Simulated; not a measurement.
Runs of the program on MnAu. The structure is cubic, space group Pm-3m (No. 221). The conventional cell has a = 3.208 Å, b = 3.208 Å, c = 3.208 Å, α = 90.00°, β = 90.00°, γ = 90.00°. Around Au (site symmetry m-3m) lie 8 Mn at 2.78 Å. Around Mn (site symmetry m-3m) lie 8 Au at 2.78 Å. The cell comes from a database or a generator and needn't be the stable form of this composition.

```csv
task,level,cell,cutoff (eV),basis error allowed,gap on the mesh (eV),pressure (GPa),moment (μB)
single point,PBEsol,as given,252,0.001 eV/atom,none,-6.0,4.06
single point,PBEsol,"atoms moved at random, drawn with an rms of 0.05 Å",268,0.001 eV/atom,none,-5.7,4.06
band structure,PBEsol,as given,252,0.001 eV/atom,-,-6.0,4.06
band structure,r2SCAN,as given,252,0.001 eV/atom,-,0.6,(a)
band structure,LDA,as given,252,0.001 eV/atom,-,-11.7,3.96
```

Alike in all rows: potentials or basis all-electron LAPW, scalar-relativistic; spin collinear, ferromagnetic start; k mesh 8 × 8 × 8; smearing fermi-dirac 0.05 eV.

Fill in the values left out.

(a) 4.30.

Caveats: spin-orbit coupling is left out, which moves the levels of the heavy elements (some runs).

A k mesh can miss the band edges, and the runs leave out spin-orbit coupling on Au.

A gap of «none» marks a metal or a gap under the smearing width.

Wall-clock times with 2 atoms in the input: PBEsol band structure, 16 s; LDA band structure, 19 s; r2SCAN band structure, 26 s; PBEsol single point (2 runs), 19 s to 3.7 min each. They ran on 2 threads of AMD EPYC 7R13 (Zen 3) or Arm Neoverse V1. Each time covers all that its run computed. The hosts were shared, and the program was a development build.
